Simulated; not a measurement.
# VO2 (P4_2/mnm): which electronic and magnetic state is lowest, part 2 of 4

Which start takes VO2 (P4_2/mnm) lowest in energy?

DFT PBE+U (U_eff = 3.2 eV on V 3d), scalar-relativistic, plane waves, PAW.

### 8 Seeding on a coarse mesh: antiferromagnetic in the cell, signs +-

input.yaml reads:

```yaml
crystal:
  lattice:
    - [4.4826366646, 0.0, 0.0]
    - [0.0, 4.4826366646, 3.7e-09]
    - [0.0, -2.5e-09, 3.02469475]
  atoms:
    - { symbol: V, position: [0.0, 0.0, 0.0], spin: 1.0 }
    - { symbol: V, position: [0.5, 0.5, 0.5], spin: -1.0 }
    - { symbol: O, position: [0.2988967628, 0.2988967628, 0.0] }
    - { symbol: O, position: [0.2011032372, 0.7988967628, 0.5] }
    - { symbol: O, position: [0.7011032372, 0.7011032372, 0.0] }
    - { symbol: O, position: [0.7988967628, 0.2011032372, 0.5] }
basis:
  ecutwfc: 420
  ecutrho_ratio: 4
kpoints:
  mp_grid: { grid: [3, 3, 5] }
hamiltonian:
  xc: pbe
  hubbard: { sites: [{ species: V, l: d, u_eff: 3.25 }] }
scf:
  occupations: { method: gaussian, width: 0.05 }
output:
  forces: true
  stress: true
  eigenvalues: true
  populations: true
  hubbard: { sites: [{ species: V, l: d }] }
  write_density: true
  write_potential: true
  elf: true
  volumetric_format: npy
magnetization:
  spin_polarized: true
```

On the command line:

```console
$ dft run input.yaml --threads 4 --pin off --max-ram 7168MiB --backend cpu --events-out ev --progress --plain --runs-dir out
```

Log:

```text
Warning: RAYON_NUM_THREADS=4 ignored (pool sized by the plan → 4); use --threads N
V: projections on atomic orbitals take those of the free atom [Ne] 3s2 3p6 3d3 4s2, of charge +0.00 (hamiltonian.pseudopotentials.projection_atoms); the dataset's partial waves leave at most 5.8e-7 of an orbital's norm unspanned inside its sphere
O: projections on atomic orbitals take those of the free atom [He] 2s2 2p4, of charge +0.00 (hamiltonian.pseudopotentials.projection_atoms); the dataset's partial waves leave at most 1.9e-8 of an orbital's norm unspanned inside its sphere
Engine: dft, aarch64-unknown-linux-gnu
Pseudopotentials: kind: paw
Pseudopotential: V, paw, valence charge 13, recommended cutoff 420 eV (normal), V.paw
Pseudopotential: O, paw, valence charge 6, recommended cutoff 420 eV (normal), O.paw
Functional definition: PBE
  parameter kappa = 0.804
  parameter beta = 0.06672455060314922
  exchange = pbe_x(kappa = kappa, mu = beta*pi^2/3)
  correlation = pbe_c(beta = beta)
Crystal: 6 atoms, lattice volume = 60.778 Å³
Basis set: ecut = 420 eV, 1195 PW (Γ), exchange–correlation on 60×60×48 points (8 copies of the dense FFT grid, shifted against one another)
Bands: 32, of which v1, the nominal top of the filled ones, is band 25 counted from 1 (24 counted from 0)
Symmetry: 8 space group operations
Space group: Cmmm (ITA 65), of the structure as read, at distance tolerance 3.9e-5 Å
Magnetic group: BNS 136.498 (UNI 1158), of the structure as read, at distance tolerance 3.9e-5 Å
k-points: 12 of 45
Non-local potential: V, projectors of the file, l = 0: 3, l = 1: 2, l = 2: 3, l = 3: 1
Non-local potential: O, projectors of the file, l = 0: 2, l = 1: 2, l = 2: 1
PAW form: soft (Blöchl's): semilocal exchange-correlation on the pseudo side does not see the compensation charge
PAW one-centre angular grid: V, 590 points (default); XC on 64 Gauss nodes
PAW one-centre angular grid: O, 110 points (default); XC on 64 Gauss nodes
Initial density: superposition of atomic densities (chi_scale 0.1, normalization cell, long waves kept (reshape's long-wave potential 0.00 eV rms))
Starting moments: Σ|m| = 2 μB on 2 of 6 sites
Starting magnetic order: altermagnet, d-wave, planar spin-momentum locking; spin-degenerate planes through Γ normal to [0 1 0], [1 0 0] of the run's lattice
Initial wavefunctions: pseudopotential atomic-orbital guess
Functional: x = pbe(κ = 0.804, μ = 0.2195149727645171), c = pbe(β = 0.06672455060314922)
iter 1 solved again at ethr=2.72e-3 eV; its pass at ethr=3.10e-3 eV (dr2=1.36e0 eV) is discarded
SCF iter   1: F=—  HF=-8091.317670 eV  |F-HF|=—  |Δ(HF+E_count)|=         —  Δρ=2.83e-2 (↑2.83e-2 ↓2.83e-2)  dr2=1.36e0  dr2_m=9.27e-2  M=0.000 μB ∫|m|=2.181 μB  β_m=1.00  ethr=2.72e-3  ⟨swp⟩=1.0  Hψ=3575  notcnv=0
preconditioner: auto → Kerker (q_TF=auto, 2.641 Å⁻¹)  [metal: Δε(μ)=0.040 eV  Ē_g=9.039 eV  σ=0.050 eV  W_gap=0.41  n_scr=18 (ndim 8)  ℏωp=27.8 eV  f_vac=0.000  D(μ)=13.54/eV (n_scr^D=266)]
spin=Collinear: Kerker preconditioning applied to the charge; magnetization (m = ρ↑ − ρ↓) channel mixes plain (no charge-response kernel on spin).
SCF iter   2: F=—  HF=-8091.638971 eV  |F-HF|=—  |Δ(HF+E_count)|=   3.21e-1  Δρ=3.08e-2 (↑3.08e-2 ↓3.08e-2)  dr2=1.01e0  dr2_m=1.61e-1  M=0.000 μB ∫|m|=2.491 μB  β_m=1.00  ethr=2.72e-3  ⟨swp⟩=2.0  Hψ=916  notcnv=0
preconditioner: auto → Resta (q_TF=auto, 2.641 Å⁻¹)  ε∞=10.4  [insulator: Δε(μ)=0.102 eV  Ē_g=9.047 eV  σ=0.050 eV  W_gap=0.77  n_scr=18 (ndim 8)  ℏωp=27.8 eV  f_vac=0.000  D(μ)=6.09/eV (n_scr^D=72)  ε∞_Penn≈10.4]
spin=Collinear: Resta preconditioning applied to the charge; magnetization (m = ρ↑ − ρ↓) channel mixes plain (no charge-response kernel on spin).
SCF iter   3: F=—  HF=-8092.156027 eV  |F-HF|=—  |Δ(HF+E_count)|=   5.17e-1  Δρ=2.30e-2 (↑2.30e-2 ↓2.30e-2)  dr2=6.71e-1  dr2_m=2.52e-2  M=-0.000 μB ∫|m|=2.471 μB  β_m=1.00  ethr=2.02e-3  ⟨swp⟩=2.0  Hψ=1056  notcnv=0  defer=42
SCF iter   4: F=—  HF=-8092.483734 eV  |F-HF|=—  |Δ(HF+E_count)|=   3.28e-1  Δρ=8.09e-3 (↑8.09e-3 ↓8.09e-3)  dr2=8.22e-2  dr2_m=1.34e-3  M=0.000 μB ∫|m|=2.432 μB  β_m=0.30  ethr=1.34e-3  ⟨swp⟩=2.5  Hψ=1620  notcnv=0  defer=48
SCF iter   5: F=—  HF=-8092.705892 eV  |F-HF|=—  |Δ(HF+E_count)|=   2.22e-1  Δρ=5.30e-3 (↑5.30e-3 ↓5.30e-3)  dr2=2.70e-2  dr2_m=2.66e-3  M=0.000 μB ∫|m|=2.387 μB  β_m=0.30  ethr=1.64e-4  ⟨swp⟩=2.2  Hψ=976  notcnv=0  defer=44
SCF iter   6: F=—  HF=-8092.835948 eV  |F-HF|=—  |Δ(HF+E_count)|=   1.30e-1  Δρ=3.13e-3 (↑3.13e-3 ↓3.13e-3)  dr2=6.43e-3  dr2_m=2.62e-3  M=0.000 μB ∫|m|=2.354 μB  β_m=0.30  ethr=5.39e-5  ⟨swp⟩=2.2  Hψ=1258  notcnv=0  defer=44
SCF iter   7: F=—  HF=-8092.901173 eV  |F-HF|=—  |Δ(HF+E_count)|=   6.52e-2  Δρ=2.52e-3 (↑2.52e-3 ↓2.52e-3)  dr2=2.55e-3  dr2_m=2.38e-3  M=0.000 μB ∫|m|=2.331 μB  β_m=0.30  ethr=1.29e-5  ⟨swp⟩=1.9  Hψ=980  notcnv=0  defer=44
SCF iter   8: F=—  HF=-8092.936271 eV  |F-HF|=—  |Δ(HF+E_count)|=   3.51e-2  Δρ=1.99e-3 (↑1.99e-3 ↓1.99e-3)  dr2=1.23e-3  dr2_m=1.80e-3  M=0.000 μB ∫|m|=2.315 μB  β_m=0.30  ethr=5.09e-6  ⟨swp⟩=2.0  Hψ=1464  notcnv=0  defer=44
SCF iter   9: F=—  HF=-8092.953214 eV  |F-HF|=—  |Δ(HF+E_count)|=   1.69e-2  Δρ=1.76e-3 (↑1.76e-3 ↓1.76e-3)  dr2=1.14e-4  dr2_m=1.66e-3  M=0.000 μB ∫|m|=2.298 μB  β_m=0.30  ethr=2.46e-6  ⟨swp⟩=1.8  Hψ=1188  notcnv=0  defer=44
[... 6 lines left out ...]
spin-set hold released at iteration 14 (site moments contracting): the magnetisation degrees of freedom join the quasi-Newton model from the next iteration; the mixer history was flushed
[... 6 lines left out ...]
SCF 1 converged in 19 iterations: F = -8092.974170 eV  dr2 = 6.96e-9
Symmetry: 4 space group operations
k-points: 16 of 45
Initial density: read from a saved state, or passed on in memory by an earlier SCF of this step, an earlier step, the calling program or the single point that the run made first
Starting moments: Σ|m| = 2 μB on 2 of 6 sites; this step starts from the density that it was given
Initial wavefunctions: those read from a saved state, or passed on in memory by an earlier step or the calling program
iter 1 solved again at ethr=1.39e-11 eV; its pass at ethr=2.00e-6 eV (dr2=6.96e-9 eV) is discarded
SCF iter   1: F=—  HF=-8092.974170 eV  |F-HF|=—  |Δ(HF+E_count)|=         —  Δρ=2.62e-6 (↑2.62e-6 ↓2.58e-6)  dr2=6.96e-9  dr2_m=1.60e-9  M=0.000 μB ∫|m|=2.228 μB  ethr=1.39e-11  ⟨swp⟩=1.0  Hψ=5539  notcnv=0
preconditioner: auto → Resta (q_TF=auto, 2.641 Å⁻¹)  ε∞=9.7  [insulator: Δε(μ)=1.405 eV  Ē_g=9.438 eV  σ=0.050 eV  W_gap=1.00  n_scr=18 (ndim 8)  ℏωp=27.8 eV  f_vac=0.011  D(μ)=0.00/eV (n_scr^D=0)  ε∞_Penn≈9.7]
spin=Collinear: Resta preconditioning applied to the charge; magnetization (m = ρ↑ − ρ↓) channel mixes plain (no charge-response kernel on spin).
SCF iter   2: F=—  HF=-8092.974171 eV  |F-HF|=—  |Δ(HF+E_count)|=   8.75e-7  Δρ=9.97e-5 (↑9.97e-5 ↓7.28e-5)  dr2=1.51e-5  dr2_m=3.63e-7  M=0.000 μB ∫|m|=2.228 μB  ethr=2.00e-6  ⟨swp⟩=1.0  Hψ=3856  notcnv=0
SCF iter   3: F=—  HF=-8092.974170 eV  |F-HF|=—  |Δ(HF+E_count)|=   1.31e-6  Δρ=1.34e-5 (↑1.34e-5 ↓1.10e-5)  dr2=3.09e-7  dr2_m=1.22e-8  M=0.000 μB ∫|m|=2.227 μB  ethr=3.87e-8  ⟨swp⟩=1.0  Hψ=2176  notcnv=0
SCF iter   4: F=-8092.974170 eV  HF=-8092.974170 eV  |F-HF|=8.08e-9  |Δ(HF+E_count)|=   4.50e-7  Δρ=2.12e-6 (↑2.12e-6 ↓1.98e-6)  dr2=9.23e-9  dr2_m=1.64e-10  M=0.000 μB ∫|m|=2.228 μB  ethr=2.00e-10  ⟨swp⟩=1.0  Hψ=2176  notcnv=0
an SCF along what the orbitals of the run's state read of its open shells (or to have them read: on a GPU, or by another smearing), with 4 of the crystal's symmetry operations given up (16 k-points in place of 12), reached no lower state that the run goes on to. This is no proof of a minimum
k-points: 15 of 45
iter 1 solved again at ethr=1.39e-11 eV; its pass at ethr=2.00e-6 eV (dr2=6.96e-9 eV) is discarded
SCF iter   1: F=—  HF=-8092.974170 eV  |F-HF|=—  |Δ(HF+E_count)|=         —  Δρ=2.62e-6 (↑2.62e-6 ↓2.58e-6)  dr2=6.96e-9  dr2_m=1.60e-9  M=0.000 μB ∫|m|=2.228 μB  ethr=1.39e-11  ⟨swp⟩=1.0  Hψ=5182  notcnv=0
spin=Collinear: Resta preconditioning applied to the charge; magnetization (m = ρ↑ − ρ↓) channel mixes plain (no charge-response kernel on spin).
SCF iter   2: F=—  HF=-8092.974170 eV  |F-HF|=—  |Δ(HF+E_count)|=   8.66e-7  Δρ=5.52e-5 (↑5.52e-5 ↓5.40e-5)  dr2=2.75e-6  dr2_m=3.56e-7  M=0.000 μB ∫|m|=2.228 μB  ethr=2.00e-6  ⟨swp⟩=1.0  Hψ=3634  notcnv=0
SCF iter   3: F=—  HF=-8092.974170 eV  |F-HF|=—  |Δ(HF+E_count)|=   6.31e-7  Δρ=7.90e-6 (↑7.03e-6 ↓7.90e-6)  dr2=8.35e-8  dr2_m=8.97e-9  M=0.000 μB ∫|m|=2.228 μB  ethr=2.00e-10  ⟨swp⟩=1.9  Hψ=2129  notcnv=0
SCF iter   4: F=-8092.974170 eV  HF=-8092.974170 eV  |F-HF|=5.75e-9  |Δ(HF+E_count)|=   2.46e-7  Δρ=1.34e-6 (↑1.20e-6 ↓1.34e-6)  dr2=6.40e-9  dr2_m=6.29e-11  M=0.000 μB ∫|m|=2.227 μB  ethr=2.00e-10  ⟨swp⟩=1.0  Hψ=2040  notcnv=0
an SCF along what the orbitals of the run's state read of its open shells (or to have them read: on a GPU, or by another smearing), with 4 of the crystal's symmetry operations given up (15 k-points in place of 12), reached no lower state that the run goes on to. This is no proof of a minimum
WARN: an SCF from ferromagnetic starting moments (-1.02, -1.02, 0.00, 0.00, 0.00, 0.00 Bohr magnetons, atom by atom) was not made, by what the run has read of turns of its moments that order reads lower: the deck asks for what bars it, or types moments that do (magnetization.spin_polarized, in the input reference, names some of the keys), or the run goes by scf.lower_state_search: light, the default, which as a rule tries one only behind a close that has lost an order of both signs, or on which an open d or half-filled 4f shell of a PAW file has lost a moment that was set nearer to Hund's than to what is left; or, under a Hubbard U, one that names an f shell that the input leaves bare beside given moments, or a larger moment for a shell of low spin that is given one. standard, with a start from the atoms, tries one behind each close (in a relaxation, ahead of its steps or at their end). To set out from that order, type those moments (crystal.atoms[].spin; where shells were raised to Hund's moment, beside crystal.symmetry.detect: false) under scf.lower_state_search: light. The bands of the close that named these starting moments, or of the one ahead of a search that led to it (under cold or Methfessel-Paxton smearing those of the Gaussian ahead of it) read a cost of -27.35 meV for the turn to them, carried on from a small turn (-27.35 by the pairs of d shells alone)
SCF converged after 19 iterations
Magnetization: 0.0000 μB (25.0000 up, 25.0000 down)
Absolute magnetization: 2.2231 μB (∫|ρ↑−ρ↓|, with the PAW one-centre terms)
Spin contamination: 1.0197 ħ² per cell (⟨S²⟩ above its minimum at these occupations)
Per-site moments (μB) at R_I (Å): [(0.8087321305002786, 0.7816164682564715), (-0.8087322849091247, 0.7816164682564715), (-0.019206992749637945, 0.7816164682564716), (0.019207028135752407, 0.7816164682564715), (-0.019206992749637997, 0.7816164682564715), (0.01920702813575244, 0.7816164682564716)]
Free energy (F): -8092.974170 eV
Harris-Foulkes:  -8092.974170 eV  (|F-HF|=8.32e-9)
Internal energy: -8092.974170 eV  (E = F + TS)
E sigma→0 (E₀):  -8092.974170 eV
Fermi energy:    10.211818 eV
--- Per-component energies (eV) ---
  E_band       = -464.794777
  E_kinetic    = 1366.732098
  E_local      = -3556.127600  (includes V_loc(G=0)·N_el)
  E_nonlocal   = 90.175141
  E_hartree    = 1432.269626
  E_xc         = -554.957547
  E_vxc        = -705.793912  (∫ρ·V_xc dr)
  E_hubbard    = 5.065428  (on-site DFT+U / exact-exchange correction)
  E_vhub       = 0.079258  (the Hubbard potential's part of the band-sum identity)
  E_paw        = -2849.860454  (= ΣΔE_a)
  E_vpaw       = -524.412262  (= ΣTr[D̂ρ^β])
  E_aug_tail   = 0.010392  (compensation charges beyond the density's cutoff)
  E_ewald      = -4026.281255
  E_smearing   = -0.000000  (= −TS)
  E_closure    = -0.000000  (closes the sum)
  Σ components = -8092.974170   (vs F -8092.974170, Δ=0.00e0)
--- Forces (eV/Å), atoms counted from 1 ---
  atom   1  V      0.00000000     0.00000000     0.00000000
  atom   2  V      0.00000000     0.00000000     0.00000000
  atom   3  O     -0.00666541    -0.00666541    -0.00000000
  atom   4  O      0.00666671    -0.00666671    -0.00000000
  atom   5  O      0.00666541     0.00666541     0.00000000
  atom   6  O     -0.00666671     0.00666671     0.00000000
  max |Σ_I F_I| component: 2.60e-18 eV/Å
--- Stress (GPa, compression-positive) ---
       -0.267464       0.000020       0.000000
        0.000020      -0.267464      -0.000000
        0.000000      -0.000000       0.427925
  P = ⅓ Tr σ = -0.0357 GPa (-0.357 kbar)
--- Band table (eV; the first three rows and the last of 24) ---
  k-point 0 ↑: bands = ["-55.9739", "-54.9342", "-29.9506", "-29.6216", "-29.6180", "-29.4949", "-28.3504", "-28.2366", "-9.0886", "-7.5800", "-7.1610", "-7.1153", "2.9799", "3.8627", "4.4726", "5.5979", "5.7128", "6.6981", "6.7056", "6.9099", "8.2171", "8.6181", "8.9905", "9.0128", "9.5091", "10.9145", "11.0603", "11.5504", "11.9646", "12.9638", "13.1488", "14.8581"]
  k-point 1 ↑: bands = ["-55.9683", "-54.9294", "-29.9455", "-29.6869", "-29.6019", "-29.4941", "-28.4188", "-28.2227", "-8.7670", "-7.5024", "-7.2260", "-7.1825", "3.4853", "4.1238", "4.8874", "5.3360", "5.3986", "5.9558", "7.1559", "7.2484", "7.2870", "8.2407", "8.2823", "8.8609", "9.0341", "11.1109", "11.4642", "12.0123", "12.2702", "12.9521", "13.5643", "14.3898"]
  k-point 2 ↑: bands = ["-55.9606", "-54.9200", "-29.9374", "-29.7900", "-29.5738", "-29.4951", "-28.5292", "-28.2004", "-8.0605", "-7.5451", "-7.3368", "-7.2972", "4.2919", "4.4768", "5.2228", "5.4956", "5.5238", "5.8232", "6.0442", "6.8431", "6.9123", "7.6457", "7.9217", "7.9256", "8.7248", "11.4857", "12.0611", "12.4764", "12.6585", "12.9433", "13.9464", "13.9862"]
  k-point 11 ↓: bands = ["-55.9600", "-54.9201", "-29.9388", "-29.7898", "-29.5748", "-29.4954", "-28.5283", "-28.2012", "-7.7876", "-7.6125", "-7.4312", "-7.3829", "4.2598", "4.5005", "4.5616", "4.6494", "5.2933", "6.0888", "6.7210", "6.7276", "7.5094", "7.8783", "8.3911", "8.6541", "8.7238", "11.0132", "11.5206", "12.1830", "12.6309", "13.1688", "13.6543", "13.9748"]
Occupation matrices written to <dir>
--- Löwdin populations: 6 sites ---
  site symbol       q [e]    m [muB]
     0      V     11.4849     1.0636
     1      V     11.4849    -1.0636
     2      O      6.7118    -0.0224
     3      O      6.7118     0.0224
     4      O      6.7118    -0.0224
     5      O      6.7118     0.0224
  spilling = 0.003657 (of n_electrons = 50.000000)
--- Occupation matrices: 2 shells (run DFT+U table (all-electron-ortho-atomic); ε = 4.49e-3) ---
  V0 d_3D: site group D2h (mmm)
  V0 d_3D up     Tr n = 2.0729  λ = 0.192 0.227 0.303 0.363 0.987  [xz 0.50 B2g(1.00) | x2-y2 1.00 B1g(1.00) | xz 0.50 B3g(1.00) | xy 0.70 Ag(1.00) | z2 0.70 Ag(1.00)]
  V0 d_3D dn     Tr n = 1.0199  λ = 0.078 0.157 0.177 0.282 0.326  [z2 0.70 Ag(1.00) | xz 0.50 B2g(1.00) | x2-y2 1.00 B1g(1.00) | xz 0.50 B3g(1.00) | xy 0.70 Ag(1.00)]
  V1 d_3D: site group D2h (mmm)
  V1 d_3D up     Tr n = 1.0199  λ = 0.078 0.157 0.177 0.282 0.326  [z2 0.70 Ag(1.00) | xz 0.50 B2g(1.00) | x2-y2 1.00 B1g(1.00) | xz 0.50 B3g(1.00) | xy 0.70 Ag(1.00)]
  V1 d_3D dn     Tr n = 2.0729  λ = 0.192 0.227 0.303 0.363 0.987  [xz 0.50 B2g(1.00) | x2-y2 1.00 B1g(1.00) | xz 0.50 B3g(1.00) | xy 0.70 Ag(1.00) | z2 0.70 Ag(1.00)]
  Tr n, λ and their labels are of the run-group-symmetrised matrices; stabiliser: 16 of 32 elements of G0×{1,Θ} (closed), max defect 6.0e-7 at τ = 9.5e-4
```

Caution: the run may have ended on a state that is not the lowest.

Run time: 9.8 s. Hardware: 4 threads of Arm Neoverse V2, shared host; peak memory 0.51 GiB.

Read off: volume 10.130 Å³/atom, pressure -0.04 GPa, mesh gap 1.41 eV, spin moments in the atoms' spheres V 0.81, -0.81 μB.

(Continued in part 3 of 4.)
